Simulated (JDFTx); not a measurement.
# CaF2 (Fluorite) (Fm-3m) in JDFTx: reference runs, part 2 of 2

JDFTx 1.7.0 (patched build). Earlier steps stand in the parts before.

## (6) Equation of state, PBE, 13.31 Å³/atom (volume scaled by 0.98)

The input, CaF2.in:

```
lattice \
    0.0000000000     5.1262044790     5.1262044790 \
    5.1262044790     0.0000000000     5.1262044790 \
    5.1262044790     5.1262044790     0.0000000000
coords-type Lattice
ion Ca     0.0000000000     0.0000000000     0.0000000000 1
ion F      0.7500000000     0.7500000000     0.7500000000 1
ion F      0.2500000000     0.2500000000     0.2500000000 1

ion-species pseudo/Ca.upf
ion-species pseudo/F.upf
elec-cutoff 42 336
elec-ex-corr gga-PBE
kpoint-folding 8 8 8
elec-smearing Fermi 0.0018374661
elec-n-bands 18
electronic-SCF nIterations 100 energyDiffThreshold 1e-09
electronic-minimize nIterations 30 energyDiffThreshold 1e-7
forces-output-coords Cartesian

dump-name run.$VAR
dump End Ecomponents EigStats BandEigs Kpoints Forces Stress
```

Potentials or basis: PseudoDojo-SR-PBE-0.5-standard.

Started as:

```sh
$ jdftx -c 1 -i CaF2.in -o CaF2.out
```

What it wrote:

```text
*************** JDFTx 1.7.0 (patched build) ***************

Input parsed successfully to the following command list (including defaults):
[... the input with its defaults ...]

---------- Setting up symmetries ----------

Found 48 point-group symmetries of the bravais lattice
Found 48 space-group symmetries with basis
Applied RMS atom displacement 0 bohrs to make symmetries exact.

---------- Initializing the Grid ----------
R =
[            0       5.1262       5.1262  ]
[       5.1262            0       5.1262  ]
[       5.1262       5.1262            0  ]
unit cell volume = 269.413
G =
[   -0.61285    0.61285    0.61285  ]
[    0.61285   -0.61285    0.61285  ]
[    0.61285    0.61285   -0.61285  ]
Minimum fftbox size, Smin = [  60  60  60  ]
Chosen fftbox size, S = [  60  60  60  ]

---------- Initializing tighter grid for wavefunction operations ----------
R =
[            0       5.1262       5.1262  ]
[       5.1262            0       5.1262  ]
[       5.1262       5.1262            0  ]
unit cell volume = 269.413
G =
[   -0.61285    0.61285    0.61285  ]
[    0.61285   -0.61285    0.61285  ]
[    0.61285    0.61285   -0.61285  ]
Minimum fftbox size, Smin = [  44  44  44  ]
Chosen fftbox size, S = [  48  48  48  ]

---------- Exchange Correlation functional ----------
Initalized PBE GGA exchange.
Initalized PBE GGA correlation.

---------- Setting up pseudopotentials ----------
Width of ionic core gaussian charges (only for fluid interactions / plotting) set to 0

Reading pseudopotential file 'pseudo/Ca.upf':
  'Ca' pseudopotential, 'PBE' functional
  Generated using ONCVPSP code by D. R. Hamann
  10 valence electrons, 3 orbitals, 6 projectors, 1001 radial grid points, with lMax = 2
    3S    l: 0   occupation:  2.0   eigenvalue: -1.730591
    3P    l: 1   occupation:  6.0   eigenvalue: -1.029278
    4S    l: 0   occupation:  2.0   eigenvalue: -0.138412
  Core radius for overlap checks: 1.78 bohrs.

Reading pseudopotential file 'pseudo/F.upf':
  'F' pseudopotential, 'PBE' functional
  Generated using ONCVPSP code by D. R. Hamann
  7 valence electrons, 2 orbitals, 5 projectors, 832 radial grid points, with lMax = 2
    2S    l: 0   occupation:  2.0   eigenvalue: -1.098789
    2P    l: 1   occupation:  5.0   eigenvalue: -0.408344
  Core radius for overlap checks: 1.56 bohrs.
[... 38 lines left out ...]
	FillingsUpdate:  mu: +0.300000000  nElectrons: 24.000000
SCF: Cycle:  0   F: -85.135320603934588   dF: -4.288e-02   |Residual|: 2.923e-01   |deigs|: 1.460e-01
	FillingsUpdate:  mu: +0.300000000  nElectrons: 24.000000
SCF: Cycle:  1   F: -85.207576699756146   dF: -7.226e-02   |Residual|: 2.407e-02   |deigs|: 6.094e-02
	FillingsUpdate:  mu: +0.300000000  nElectrons: 24.000000
SCF: Cycle:  2   F: -85.209256621086766   dF: -1.680e-03   |Residual|: 1.642e-02   |deigs|: 1.343e-02
	FillingsUpdate:  mu: +0.300000000  nElectrons: 24.000000
SCF: Cycle:  3   F: -85.209633093093117   dF: -3.765e-04   |Residual|: 5.017e-03   |deigs|: 6.975e-03
	FillingsUpdate:  mu: +0.300000000  nElectrons: 24.000000
SCF: Cycle:  4   F: -85.209700168199561   dF: -6.708e-05   |Residual|: 3.163e-03   |deigs|: 5.397e-03
	FillingsUpdate:  mu: +0.300000000  nElectrons: 24.000000
SCF: Cycle:  5   F: -85.209716900451554   dF: -1.673e-05   |Residual|: 6.037e-04   |deigs|: 4.490e-03
	FillingsUpdate:  mu: +0.300000000  nElectrons: 24.000000
SCF: Cycle:  6   F: -85.209720576458551   dF: -3.676e-06   |Residual|: 3.782e-04   |deigs|: 1.794e-03
	FillingsUpdate:  mu: +0.300000000  nElectrons: 24.000000
SCF: Cycle:  7   F: -85.209721898386178   dF: -1.322e-06   |Residual|: 1.473e-04   |deigs|: 1.583e-03
	FillingsUpdate:  mu: +0.300000000  nElectrons: 24.000000
SCF: Cycle:  8   F: -85.209722358115442   dF: -4.597e-07   |Residual|: 2.858e-05   |deigs|: 2.003e-03
	FillingsUpdate:  mu: +0.300000000  nElectrons: 24.000000
SCF: Cycle:  9   F: -85.209722531087422   dF: -1.730e-07   |Residual|: 3.923e-05   |deigs|: 2.602e-03
	FillingsUpdate:  mu: +0.300000000  nElectrons: 24.000000
SCF: Cycle: 10   F: -85.209722580386028   dF: -4.930e-08   |Residual|: 5.776e-05   |deigs|: 1.897e-03
	FillingsUpdate:  mu: +0.300000000  nElectrons: 24.000000
SCF: Cycle: 11   F: -85.209722601150119   dF: -2.076e-08   |Residual|: 6.577e-05   |deigs|: 2.346e-03
	FillingsUpdate:  mu: +0.300000000  nElectrons: 24.000000
SCF: Cycle: 12   F: -85.209722608095518   dF: -6.945e-09   |Residual|: 1.809e-05   |deigs|: 9.603e-04
	FillingsUpdate:  mu: +0.300000000  nElectrons: 24.000000
SCF: Cycle: 13   F: -85.209722609679588   dF: -1.584e-09   |Residual|: 1.884e-05   |deigs|: 4.682e-04
	FillingsUpdate:  mu: +0.300000000  nElectrons: 24.000000
SCF: Cycle: 14   F: -85.209722610325144   dF: -6.456e-10   |Residual|: 1.988e-05   |deigs|: 6.175e-04
	FillingsUpdate:  mu: +0.300000000  nElectrons: 24.000000
SCF: Cycle: 15   F: -85.209722610398131   dF: -7.299e-11   |Residual|: 2.177e-05   |deigs|: 2.343e-04
SCF: Converged (|Delta E|<1.000000e-09 for 2 iters).

Setting wave functions to eigenvectors of Hamiltonian

# Stress tensor in Cartesian coordinates [Eh/a0^3]:
[  -0.00012597            0            0  ]
[            0  -0.00012597            0  ]
[            0            0  -0.00012597  ]

# Ionic positions in lattice coordinates:
ion Ca   0.000000000000000   0.000000000000000   0.000000000000000 1
ion F   0.750000000000000   0.750000000000000   0.750000000000000 1
ion F   0.250000000000000   0.250000000000000   0.250000000000000 1

# Forces in Cartesian coordinates:
force Ca  -0.000000000000000   0.000000000000000  -0.000000000000000 1
force F   0.000000000000000  -0.000000000000000   0.000000000000000 1
force F  -0.000000000000000   0.000000000000000  -0.000000000000000 1

# Energy components:
   Eewald =      -60.4315819859359635
       EH =       22.2414689783260258
     Eloc =      -75.4497734951958563
      Enl =       -1.9099232276724840
      Exc =      -18.5509626420857323
 Exc_core =        3.0752793282521544
       KE =       45.8157704339137055
-------------------------------------
     Etot =      -85.2097226103981313

IonicMinimize: Iter:   0  F: -85.209722610398131  |grad|_K:  6.273e-37
IonicMinimize: Converged (|grad|_K<1.000000e-04).

#--- Lowdin population analysis ---
# oxidation-state Ca +1.729
# oxidation-state F -0.765 -0.765

Dumping 'run.eigStats' ...
	eMin: -1.188431 at state 0 ( [ +0.000000 +0.000000 +0.000000 ] spin 0 )
	HOMO: +0.132122 at state 20 ( [ +0.000000 +0.500000 +0.500000 ] spin 0 )
	mu  : +0.300000
	LUMO: +0.406062 at state 0 ( [ +0.000000 +0.000000 +0.000000 ] spin 0 )
	eMax: +0.689967 at state 19 ( [ +0.000000 +0.375000 -0.375000 ] spin 0 )
	HOMO-LUMO gap: +0.273940
	Optical gap  : +0.283393 at state 0 ( [ +0.000000 +0.000000 +0.000000 ] spin 0 )
Done!
[note: mu as printed may lie anywhere between the filled and the empty levels]
```

What came out:

* Free energy: -2318.6747 eV
* Pressure: 3.7 GPa
* Band gap on the k mesh: 7.45 eV, indirect (least direct gap 7.71 eV)
* Loewdin charges: Ca +1.73; F -0.77 e

## (7) Equation of state, PBE, 13.58 Å³/atom

Edit CaF2.in of step 6 so:

```diff
@@ -1,5 +1,5 @@
 lattice \
-    0.0000000000     5.1262044790     5.1262044790 \
-    5.1262044790     0.0000000000     5.1262044790 \
-    5.1262044790     5.1262044790     0.0000000000
+    0.0000000000     5.1608420464     5.1608420464 \
+    5.1608420464     0.0000000000     5.1608420464 \
+    5.1608420464     5.1608420464     0.0000000000
 coords-type Lattice
```

Started as:

```sh
$ jdftx -c 1 -i CaF2.in -o CaF2.out
```

The run converged. Its results:

```
Free energy            : -2318.6888 eV
Pressure               : 1.8 GPa
Band gap on the k mesh : 7.33 eV, indirect (least direct gap 7.59 eV)
Loewdin charges        : Ca +1.73; F -0.77 e
```

## (8) Equation of state, PBE, 13.85 Å³/atom (volume scaled by 1.02)

Edit CaF2.in of step 7 so:

```diff
@@ -1,5 +1,5 @@
 lattice \
-    0.0000000000     5.1608420464     5.1608420464 \
-    5.1608420464     0.0000000000     5.1608420464 \
-    5.1608420464     5.1608420464     0.0000000000
+    0.0000000000     5.1950208043     5.1950208043 \
+    5.1950208043     0.0000000000     5.1950208043 \
+    5.1950208043     5.1950208043     0.0000000000
 coords-type Lattice
```

Started as:

```sh
$ jdftx -c 1 -i CaF2.in -o CaF2.out
```

It converged, with:

```
Free energy            : -2318.6942 eV
Pressure               : 0.2 GPa
Band gap on the k mesh : 7.21 eV, indirect (least direct gap 7.46 eV)
Loewdin charges        : Ca +1.73; F -0.77 e
```

## (9) Equation of state, PBE, 14.12 Å³/atom (volume scaled by 1.04)

Edit CaF2.in of step 8 so:

```diff
@@ -1,5 +1,5 @@
 lattice \
-    0.0000000000     5.1950208043     5.1950208043 \
-    5.1950208043     0.0000000000     5.1950208043 \
-    5.1950208043     5.1950208043     0.0000000000
+    0.0000000000     5.2287556508     5.2287556508 \
+    5.2287556508     0.0000000000     5.2287556508 \
+    5.2287556508     5.2287556508     0.0000000000
 coords-type Lattice
```

Potentials or basis: PseudoDojo-SR-PBE-0.5-standard.

Started as:

```sh
$ jdftx -c 1 -i CaF2.in -o CaF2.out
```

The run converged. Its results:

```
Free energy            : -2318.6917 eV
Pressure               : -1.2 GPa
Band gap on the k mesh : 7.10 eV, indirect (least direct gap 7.35 eV)
Loewdin charges        : Ca +1.73; F -0.77 e
```

## (10) Equation of state, PBE, 14.39 Å³/atom (volume scaled by 1.06)

Edit CaF2.in of step 9 so:

```diff
@@ -1,5 +1,5 @@
 lattice \
-    0.0000000000     5.2287556508     5.2287556508 \
-    5.2287556508     0.0000000000     5.2287556508 \
-    5.2287556508     5.2287556508     0.0000000000
+    0.0000000000     5.2620607249     5.2620607249 \
+    5.2620607249     0.0000000000     5.2620607249 \
+    5.2620607249     5.2620607249     0.0000000000
 coords-type Lattice
```

Started as:

```sh
$ jdftx -c 1 -i CaF2.in -o CaF2.out
```

Results (log left out):

* Free energy: -2318.6821 eV
* Pressure: -2.6 GPa
* Band gap on the k mesh: 6.99 eV, indirect (least direct gap 7.23 eV)
* Loewdin charges: Ca +1.73; F -0.77 e

## (11) Equation of state, PBE

Potentials or basis: PseudoDojo-SR-PBE-0.5-standard.

No new run: the results of the series are fitted here.

Results:

- Equilibrium volume: 13.90 Å³/atom
- Bulk modulus: 78 GPa
- Pressure derivative of the bulk modulus: 4.5

Energy against volume, from the lowest point:
```tsv
volume (Å³/atom)	energy (meV/atom)
12.764	26.08
13.036	14.48
13.308	6.51
13.579	1.79
13.851	0.00
14.122	0.84
14.394	4.05
```

PBE usually gives volumes a little too large and moduli too small. Zero-point motion and thermal expansion aren't in these numbers.

## (12) The runs side by side

```csv
task,cell,further solve for the empty bands,gap on the mesh (eV),pressure (GPa)
single point,as given,yes,7.33,1.8
single point,"atoms moved at random, drawn with an rms of 0.05 Å",yes,7.30,2.2
equation of state,as given,-,-,-
```

Alike in all rows: level PBE; potentials or basis PseudoDojo-SR-PBE-0.5-standard; no spin polarisation; k mesh 8 × 8 × 8; cutoff (eV) 1143; smearing fermi-dirac 0.05 eV.

Caveats: the empty levels aren't tightly converged (some runs).

Total energies depend on the potentials used, so only differences within one code and one set of settings carry meaning.
